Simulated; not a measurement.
**NbRu under changes of volume**

One of the cells (16.139 Å³/atom); the others are scaled copies at fixed shape and fractional positions:

```
CELL_PARAMETERS angstrom
3.18400 0.00000 0.00000
0.00000 3.18400 0.00000
0.00000 0.00000 3.18400
ATOMIC_POSITIONS crystal
Ru 0.50000 0.50000 0.50000
Nb 0.00000 0.00000 0.00000
```

* Program: an electronic-structure code
* Functional: LDA
* Potentials or basis: built-in PAW
* Cutoff: 420 eV (not typed: the program's choice for these potentials)
* k mesh: 8 × 8 × 8
* Occupations: fermi-dirac, width 0.05 eV
* Spin: no spin polarisation

```csv
volume (Å³/atom),energy over the lowest point (meV/atom),pressure (GPa)
15.171,0.00,0.2
15.494,5.24,-5.1
15.817,20.66,-9.9
16.139,45.18,-14.2
16.462,77.83,-18.0
16.785,117.74,-21.4
17.108,?,?
```

Q: What does the run at 17.108 Å³/atom give?

A: Energy over the lowest point 164.12 meV/atom; pressure -24.4 GPa.

Worked out: A Birch-Murnaghan fit of order 3 (a polynomial in V^(-2/3)) to the other rows has its minimum at 15.18 Å³/atom with B0 = V·E''(V) = 267 GPa and B' = 4.5. It gives 164.09 meV/atom at 17.108 Å³/atom, against the run's 164.12, and -dE/dV = -24.5 GPa, against -24.4.

Energies are extrapolated to zero smearing.

Caveats: the PAW data sets come from PBE, with cores solved anew for the run's functional, which leaves a small shift of forces and pressure.

Run times: 7 timed runs behind this (LDA single point; inputs of 2 atoms) needed 1.6 to 2 s of wall time each (median 1.7 s), on 2 threads of Intel Xeon at 2.5 GHz (Skylake/Cascade Lake). Launch command: `dft run input.yaml --threads 2 --pin off --max-ram 5632MiB --backend cpu --events-out ev --progress --plain --runs-dir out`. The hosts were shared with other jobs. The program was a development build.
